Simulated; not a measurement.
Sc, one cell by several methods

```
Sc
1.0
     3.30880    0.00000    0.00000
    -1.65440    2.86550    0.00000
     0.00000    0.00000    5.26800
Sc
2
Direct
  0.33333 0.66667 0.25000
  0.66667 0.33333 0.75000
```

Atoms are numbered in the order listed.

The cell is COD entry 9011704, as deposited and not checked against the literature; nothing was relaxed.

All numbers are computed: DFT, r2SCAN, PAW with the program's default frozen-core files, scalar-relativistic; DFT, r2SCAN, all-electron LAPW, scalar-relativistic.

For PAW: a Γ-centred 13×13×7 k mesh, Fermi–Dirac smearing of 0.03 eV, cutoff 500 eV, no spin polarisation; the PAW files were made with PBE, and the program remakes their frozen cores for this functional. LAPW targets a basis error of 0.5 meV/atom. The runs share mesh, smearing and spin set-up. Plane-wave (PAW) pressures include the program's estimate of the Pulay term.

Stress and pressure are positive in compression.

Levels count from the Fermi level.

PAW results:

```csv
quantity,PAW
pressure (GPa),-0.06
stress xx (GPa),0.48
stress zz (GPa),-1.16
highest filled level at H (eV),-0.038
lowest empty level at H (eV),0.214
highest filled level at M (eV),-0.373
lowest empty level at M (eV),1.320
highest filled level at L (eV),-1.504
lowest empty level at L (eV),0.023
```

Problem. What does full-potential LAPW give for the same quantities?

Solution. 
```
                      quantity    LAPW
                pressure (GPa)   -0.07
               stress xx (GPa)    0.47
               stress zz (GPa)   -1.16
highest filled level at H (eV)  -0.038
  lowest empty level at H (eV)   0.214
highest filled level at M (eV)  -0.374
  lowest empty level at M (eV)   1.321
highest filled level at L (eV)  -1.506
  lowest empty level at L (eV)   0.023
```

Timing: of two timed runs behind this (inputs of 2 atoms), the shorter took 12 s of wall time and the longer 16 s, on one thread (processor not recorded). The program was a development build.
